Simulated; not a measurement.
# Sn: the effect of target pressure

Sn:

```
Sn
1.0
     0.00000    3.23334    3.23334
     3.23334    0.00000    3.23334
     3.23334    3.23334    0.00000
Sn
2
Direct
  0.75000 0.75000 0.75000
  0.50000 0.50000 0.50000
```

This isn't the form of Sn at room conditions, which is tetragonal (white tin).

Alike in all runs:

| Item | Value |
| --- | --- |
| Program | unnamed code |
| Task | relaxation of cell and atoms |
| Functional | PBEsol |
| Potentials or basis | all-electron LAPW, scalar-relativistic |
| Basis error allowed | 0.001 eV/atom |
| k mesh | 7 × 7 × 7 |
| Occupations | fermi-dirac, width 0.05 eV |
| Spin | no spin polarisation |

Each run relaxes the cell or the atoms first.

```tsv
target pressure	relaxed volume (Å³/atom)
0 GPa	34.99
5 GPa	?
10 GPa	29.72
20 GPa	27.01
30 GPa	25.19
```

Problem. What does the run with target pressure 5 GPa give?

Solution. Relaxed volume 31.78 Å³/atom.

Worked out: In Murnaghan's law V^(-B') rises as a straight line in P. The other rows fit best with B' = 4.1, V0 = 34.98 Å³/atom and B0 = 43 GPa, which gives 31.83 Å³/atom at 5 GPa, against the run's 31.78.

Caveats: the volume moved by over 15 % (some runs).

Timing: 5 timed runs behind this (PBEsol cell relaxation; inputs of 2 atoms) needed 12 to 16 s of wall time each (median 12 s), on one thread of Intel Xeon 6975P-C (Granite Rapids). The hosts were shared with other jobs. The program was a development build.
